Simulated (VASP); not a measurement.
Here is a VASP 6.6.1 calculation.

Contents of INCAR:

```
SYSTEM = Al6Ru
PREC = Accurate
ENCUT = 520
EDIFF = 1E-8
ISMEAR = -1
SIGMA = 0.05
LREAL = .False.
LASPH = .True.
NELM = 100
ALGO = Fast
ISIF = 2
LWAVE = .False.
LCHARG = .False.
GGA = PE
LEFG = .True.
NBANDS = 45
```

Contents of KPOINTS:

```
Automatic mesh
0
Gamma
  6 6 4
  0 0 0
```

Contents of POSCAR:

```
Al6Ru
1.0
    3.7297716873     -3.2601280980      0.0000000000
    3.7297716873      3.2601280980      0.0000000000
    0.0000000000      0.0000000000      8.9130046800
Al Ru
12 2
Direct
    0.3190148800      0.3190148800      0.0000000000
    0.6809851200      0.6809851200      0.5000000000
    0.6809851200      0.6809851200      0.0000000000
    0.3190148800      0.3190148800      0.5000000000
    0.8571994000      0.1428006000      0.0984101400
    0.1428006000      0.8571994000      0.5984101400
    0.8571994000      0.1428006000      0.4015898600
    0.1428006000      0.8571994000      0.9015898600
    0.0210455800      0.6172270000      0.2500000000
    0.9789544200      0.3827730000      0.7500000000
    0.3827730000      0.9789544200      0.2500000000
    0.6172270000      0.0210455800      0.7500000000
    0.5350265800      0.4649734200      0.2500000000
    0.4649734200      0.5350265800      0.7500000000
```

Potentials or basis: VASP PAW PBE potentials, release 64 (Al, Ru_pv).

Command:

```console
$ cat potpaw_PBE.64/Al/POTCAR potpaw_PBE.64/Ru_pv/POTCAR > POTCAR
$ mpirun -np 1 vasp_std > vasp.out
```

Task: Estimate the pressure.

Result: 3.0 GPa.

Task: What does it give for the band gap on the k mesh?

Result: None (metal or under the smearing width).

Task: What does it give for the largest force?

Result: 0.076 eV/Å.

Forces in eV/Å, atoms in the order of the input:
```
Al  -0.039  0.000  0.000
Al   0.039  0.000  0.000
Al   0.039  0.000  0.000
Al  -0.039  0.000  0.000
Al   0.000 -0.053 -0.044
Al   0.000  0.053 -0.044
Al   0.000 -0.053  0.044
Al   0.000  0.053  0.044
Al   0.060  0.046  0.000
Al  -0.060 -0.046  0.000
Al  -0.060  0.046  0.000
Al   0.060 -0.046  0.000
Ru   0.000  0.026  0.000
Ru   0.000 -0.026  0.000
```

The VASP run behind this (14 atoms in its input) took 5.2 min on one MPI rank of Intel Xeon 6975P-C (Granite Rapids). The host was shared, so the time is rough.
